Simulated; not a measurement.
All numbers below come from DFT PBE, scalar-relativistic, plane waves, PAW. Settings: cutoff 420 eV, Γ-centred meshes spaced at most about 0.3 Å⁻¹ (2π included), Gaussian smearing. No spin polarisation.

These are static total energies at zero pressure.

Question: Order these relaxed structures of Tl2Te by energy, lowest first, with the energy over the lowest of them.
A.

```
CELL_PARAMETERS angstrom
8.14665 -4.60496 0.00000
8.14665 4.60496 0.00000
-4.82801 0.00000 31.87092
ATOMIC_POSITIONS crystal
Tl 0.60701 0.78523 0.81192
Tl 0.78523 0.60701 0.31192
Tl 0.52307 0.29524 0.91105
Tl 0.99920 0.15279 0.92805
Tl 0.26576 0.81586 0.31036
Tl 0.48789 0.92414 0.93365
Tl 0.44879 0.29638 0.50290
Tl 0.81936 0.96222 0.25713
Tl 0.96222 0.81936 0.75713
Tl 0.21477 0.39299 0.68808
Tl 0.49062 0.96441 0.62398
Tl 0.00080 0.84721 0.07195
Tl 0.07586 0.51211 0.56635
Tl 0.81586 0.26576 0.81036
Tl 0.27719 0.73450 0.64857
Tl 0.15279 0.99920 0.42805
Tl 0.60138 0.69945 0.19845
Tl 0.69945 0.60138 0.69845
Tl 0.50938 0.03559 0.37602
Tl 0.72281 0.26550 0.35143
Tl 0.03778 0.18065 0.24287
Tl 0.92414 0.48789 0.43365
Tl 0.39862 0.30055 0.80155
Tl 0.55121 0.70362 0.49710
Tl 0.90549 0.83196 0.96219
Tl 0.47693 0.70476 0.08895
Tl 0.73424 0.18413 0.68964
Tl 0.16804 0.09451 0.53781
Tl 0.84721 0.00080 0.57195
Tl 0.73450 0.27719 0.14857
Tl 0.30055 0.39862 0.30155
Tl 0.51211 0.07586 0.06635
Tl 0.26550 0.72281 0.85143
Tl 0.83196 0.90549 0.46219
Tl 0.03559 0.50938 0.87602
Tl 0.29524 0.52307 0.41105
Tl 0.70476 0.47693 0.58895
Tl 0.18413 0.73424 0.18964
Tl 0.70362 0.55121 0.99710
Tl 0.29638 0.44879 0.00290
Tl 0.39299 0.21477 0.18808
Tl 0.09451 0.16804 0.03781
Tl 0.18065 0.03778 0.74287
Tl 0.96441 0.49062 0.12398
Te 0.23636 0.08346 0.85206
Te 0.91654 0.76363 0.64794
Te 0.01117 0.52693 0.22651
Te 0.08346 0.23636 0.35206
Te 0.76363 0.91654 0.14794
Te 0.68149 0.53127 0.89368
Te 0.59678 0.40322 0.25000
Te 0.96562 0.82630 0.37029
Te 0.79256 0.28843 0.48794
Te 0.46873 0.31851 0.60632
Te 0.28843 0.79256 0.98794
Te 0.17369 0.03438 0.12971
Te 0.40322 0.59678 0.75000
Te 0.47307 0.98883 0.27349
Te 0.53127 0.68149 0.39368
Te 0.03438 0.17369 0.62971
Te 0.20744 0.71157 0.51206
Te 0.31851 0.46873 0.10632
Te 0.82630 0.96562 0.87029
Te 0.98883 0.47307 0.77349
Te 0.71157 0.20744 0.01206
Te 0.52693 0.01117 0.72651
```

B.

```
CELL_PARAMETERS angstrom
4.80603 0.00000 0.00000
-2.40301 4.16214 0.00000
0.00000 0.00000 11.94132
ATOMIC_POSITIONS crystal
Tl 0.66667 0.33333 0.85472
Tl 0.00000 0.00000 0.14424
Tl 0.00000 0.00000 0.64424
Tl 0.33333 0.66667 0.35472
Te 0.66667 0.33333 0.50104
Te 0.33333 0.66667 0.00104
```

Answer: A (0 meV/atom), B (20 meV/atom). Forms: A C2/c; B P6_3mc. Counting Te atoms around Tl (those within 1.25 times the shortest such distance or 1.15 times the sum of covalent radii; a plus sign parts nearer from farther groups; the shortest distance is added where it is long for a bond; a slash parts the counts of unlike sites): A has Tl 3/4/4+1/5/6 from 3.4 Å; B has Tl 3. Origin: A, reached from a Materials Project cell; B, invented.

No dispersion correction is applied, so the spacing and binding between layers, chains or molecules are poorly described (P6_3mc), and this can change margins and order among such cells. These runs have no spin–orbit coupling, which can matter for Te and Tl. Cells relaxed within their symmetry can be saddle points. Some candidate types were left out of the draw beforehand, so a known form may be missing.
